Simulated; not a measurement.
# How far is this Ta2N from the hull?

Level of theory: DFT PBE, scalar-relativistic, plane waves, PAW. Settings: cutoff 420 eV, Γ-centred meshes spaced at most about 0.3 Å⁻¹, and about 0.25 Å⁻¹ or finer for metals (2π included), Gaussian smearing. No spin polarisation.

Formation energies are uncorrected and refer to the elements' standard structures at the same level (N₂ as a molecule).

All energies are static (0 K, no zero-point motion). Spin–orbit coupling, which can matter for Ta, is left out. A magnetic state wasn't ruled out in cells without spin, among them P-3m1.

The competitors are the elements and 7 reference phases of this chemical system (from databases or known types: Ta2N, Ta3N, Ta3N5, Ta4N3, Ta4N5, Ta5N6, TaN), relaxed at the same level; other known phases may be missing.

The candidate was reached from: random cell.

```cif
data_structure
_symmetry_space_group_name_H-M 'P 1'
_symmetry_Int_Tables_number 1
_cell_length_a 3.1011
_cell_length_b 3.1011
_cell_length_c 4.8819
_cell_angle_alpha 90.000
_cell_angle_beta 90.000
_cell_angle_gamma 120.000
_cell_volume 40.66
loop_
_atom_site_label
_atom_site_type_symbol
_atom_site_fract_x
_atom_site_fract_y
_atom_site_fract_z
_atom_site_occupancy
Ta1 Ta 0.66667 0.33333 0.74491 1
Ta2 Ta 0.33333 0.66667 0.25510 1
N1 N 0.00000 0.00000 0.00000 1
```

Problem. Where does it stand against these competitors?

Solution. Not the lowest form: another structure of the same formula lies lower. Its formation energy is -0.800 eV/atom. The lowest competing phase at this composition is this:

| phase | space group | source | share of atoms | ΔE_f (eV/atom) |
| --- | --- | --- | --- | --- |
| Ta2N | P-31m (No. 162) | Materials Project | 1.0000 | -0.913 |

The candidate lies 113 meV/atom above this phase. The same end was reached from a Materials Project cell. It is metastable at best. Whether it is a true minimum wasn't tested by phonons. It has the anti-cadmium iodide type.
